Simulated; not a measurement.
**Sr3SnO — ⁸⁷Sr nuclear quadrupole resonance**

Cell: a structure deposited in the COD, whose atoms a relaxation with PBE at fixed cell left in place.

```
Sr Sn O
1.0
     5.12000    0.00000    0.00000
     0.00000    5.12000    0.00000
     0.00000    0.00000    5.12000
Sr Sn O
3 1 1
Direct
  0.00000 0.50000 0.50000
  0.50000 0.00000 0.50000
  0.50000 0.50000 0.00000
  0.00000 0.00000 0.00000
  0.50000 0.50000 0.50000
```

Sites (sets of like atoms) are named by element and the number of their first atom in this list.

Level of theory: DFT, PBE, plane waves and PAW, scalar-relativistic, 420 eV cutoff, Γ-centred 9×9×9 k-points, Fermi–Dirac smearing 0.05 eV.

⁸⁷Sr: I = 9/2, Q = 305.0 mb (year-2017 value). Static lattice, zero field.

(1) The simulated lines lie at 2.09, 4.19, 6.28, 8.38 MHz. What are |C_Q|, η and |V_zz| at Sr?

Results:

(1) For I = 9/2 and η = 0 the lines are |C_Q|/24 times 1, 2, 3 and 4; η shifts the lowest up most. Here |C_Q| = 50.3 MHz, η = 0.00 and |V_zz| = 6.82 × 10²¹ V/m². The calculation gives V_zz negative; the lines don't show the sign. The site has 2 O at 2.56 Å, angle 180°.

An axis of threefold or higher order runs through Sr, so V_zz lies along it and η is zero.

The run finds no gap above 0.1 eV (a metal, or nearly one), so the gradients can move by 10 % or more with the k-mesh. Without spin–orbit coupling (the program notes it for Sr) the gradients can shift by some per cent, and by up to a factor of two, as the program warns.

Run time: the run behind this (5 atoms in its input) took 2.5 s (wall time) on 4 threads of Intel Xeon 6975P-C (Granite Rapids), with a peak memory of 0.57 GiB. Launch command: `dft run input.yaml --threads 4 --pin off --max-ram 10240MiB --backend cpu --events-out ev --progress --plain --runs-dir out`. The host was shared, and the program was a development build.
